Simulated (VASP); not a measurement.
Here is a VASP 6.6.1 calculation.

File INCAR:

```
ALGO = Normal
EDIFF = 1E-7
ENCUT = 520
GGA = PE
ISIF = 2
ISMEAR = -1
LASPH = True
LCHARG = True
LELF = True
LREAL = False
LVHAR = True
LWAVE = False
NBANDS = 26
NELM = 80
PREC = Accurate
SIGMA = 0.05
```

Contents of KPOINTS:

```
k-points
0
Gamma
  7 7 4
```

POSCAR

```
InAs
1.0
    4.3113997005      0.0000000000      0.0000000000
   -2.1556998503      3.7337816665      0.0000000000
    0.0000000000      0.0000000000      7.0887855800
In As
2 2
Direct
    0.3356880000      0.6762190000      0.0020810000
    0.6780650000      0.3478020000      0.4990030000
    0.3312880000      0.6676190000      0.3709530000
    0.6646630000      0.3369330000      0.8765380000
```

Potentials or basis: VASP PAW PBE potentials, release 64 (In_d, As).

Launch:

```console
$ cat potpaw_PBE.64/In_d/POTCAR potpaw_PBE.64/As/POTCAR > POTCAR
$ mpirun -np 1 vasp_std > vasp.out
```

(1) What does it give for the largest force?

(2) Estimate the pressure.

(3) Estimate the band gap on the k mesh.

## Answers

(1) 0.498 eV/Å.

(2) 2.1 GPa.

(3) 0.05 eV, direct.

Caveat: spin-orbit coupling is left out, which moves the levels of the heavy elements.

The PBE single point behind this (4 atoms in its input) took 3 min on one MPI rank of Intel Xeon Platinum 8559C (Emerald Rapids). The host was shared, so the time is rough.
